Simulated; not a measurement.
NiPt:

```
Pt Ni
1.0
     2.70994    0.00000    0.00000
     0.00000    2.70994    0.00000
     0.00000    0.00000    3.57832
Pt Ni
1 1
Direct
  0.00000 0.00000 0.00000
  0.50000 0.50000 0.50000
```

The cell comes from a database or a generator and needn't be the stable form of this composition.

| Item | Value |
| --- | --- |
| Program | unnamed code |
| Task | relaxation of cell and atoms |
| Functional | RPBE |
| Potentials or basis | built-in PAW |
| Cutoff | 420 eV (not typed: the program's choice for these potentials) |
| k mesh | 10 × 10 × 8 |
| Occupations | fermi-dirac, width 0.05 eV |
| Spin | collinear spin, ferromagnetic start |
| Starting moments | [0.0, 1.0] μB |

At the start: volume 13.14 Å³/atom.

Q: Where does the relaxation end?

A: It ends after 6 steps and the volume is 13.73 Å³/atom (+4.5 %); space group P4/mmm (No. 123, to 0.05 Å); moment 1.16 μB per cell.

The path:
```
step  energy change (eV)  largest force (eV/Å)  volume (Å³)
   1              0.0000                0.0000        26.28
   2             -0.0311                0.0000        27.72
   3             -0.0333                0.0000        27.47
   4             -0.0334                0.0000        27.44
   5             -0.0335                0.0000        27.45
   6             -0.0340                0.0000        27.45
```

Final structure:
```cif
data_structure
_symmetry_space_group_name_H-M 'P 1'
_symmetry_Int_Tables_number 1
_cell_length_a 2.7440
_cell_length_b 2.7440
_cell_length_c 3.6463
_cell_angle_alpha 90.000
_cell_angle_beta 90.000
_cell_angle_gamma 90.000
_cell_volume 27.45
loop_
_atom_site_label
_atom_site_type_symbol
_atom_site_fract_x
_atom_site_fract_y
_atom_site_fract_z
_atom_site_occupancy
Pt1 Pt 0.00000 0.00000 0.00000 1
Ni1 Ni 0.50000 0.50000 0.50000 1
```

Caveat: the plane-wave basis is chosen anew once the cell has moved, so the energies of steps on either side of that aren't comparable; the PAW data sets come from PBE, with cores solved anew for the run's functional, which leaves a small shift of forces and pressure.

Cost: the RPBE cell relaxation behind this (2 atoms in its input) took 1.7 min of wall time on 2 threads of Intel Xeon at 2.5 GHz (Skylake/Cascade Lake), with a peak memory of 0.44 GiB. Launch command: `dft run input.yaml --threads 2 --pin off --max-ram 5632MiB --backend cpu --events-out ev --progress --plain --runs-dir out`. The host was shared, so the time is rough. The program was a development build.
